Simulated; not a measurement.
# Band structure of LiCrS2

```
Li Cr S
1.0
     3.45600    0.00000    0.00000
    -1.72800    2.99298    0.00000
     0.00000    0.00000    6.02000
Li Cr S
1 1 2
Direct
  0.00000 0.00000 0.50000
  0.00000 0.00000 0.00000
  0.33333 0.66667 0.22470
  0.66667 0.33333 0.77530
```

Atom numbers follow the list: Li1, Cr2, S3, S4.

The cell is COD entry 4344371, as deposited and not checked against the literature; nothing was relaxed.

The magnetic state is the one reached from the start moments; no search over orders was made, so it needn't be the ground state.

Level of theory: DFT, PBE, all-electron LAPW, scalar-relativistic.

Sampling and basis: a Γ-centred 14×14×7 k mesh, Fermi–Dirac smearing of 0.03 eV, basis error target 1 meV/atom, spin-polarised from start moments Cr2 3 μB, ending with a cell moment of 3.00 μB.

Points in fractions of the reciprocal vectors of this cell: Γ (0, 0, 0), M (0.5, 0, 0), K (0.333, 0.333, 0), A (0, 0, 0.5), L (0.5, 0, 0.5), H (0.333, 0.333, 0.5). The path joins them by straight lines in the order Γ–M–K–Γ–A–L–H–A–L; legs that retrace an earlier one aren't tabulated. Energies are in eV from the top of the valence band.

List the spin-up levels at Γ between -20 and 5 eV.

-13.99, -12.50, -5.79, -3.34 (×2), -1.32 (×2), -1.04, -0.91, -0.40 (×2), 2.25 (×2).

List the spin-down levels at K between -20 and 5 eV.

-12.11 (×2), -4.63, -4.21 (×2), -3.23, -2.99 (×2), 1.90, 2.35 (×2), 2.61 (×2).

List the spin-down levels at L between -20 and 5 eV.

-12.29, -12.21, -5.63, -4.80, -3.04, -2.73, -1.99, -1.85, 0.66, 2.29, 2.58, 3.09, 3.62, 4.84.

What is the band gap?

0.66 eV, indirect from the line H (0.333, 0.333, 0.5)–A (0, 0, 0.5) to L (0.5, 0, 0.5).

Run time: the run behind this (4 atoms in its input) needed 98 s (wall time) on one thread (processor not recorded). The program was a development build.
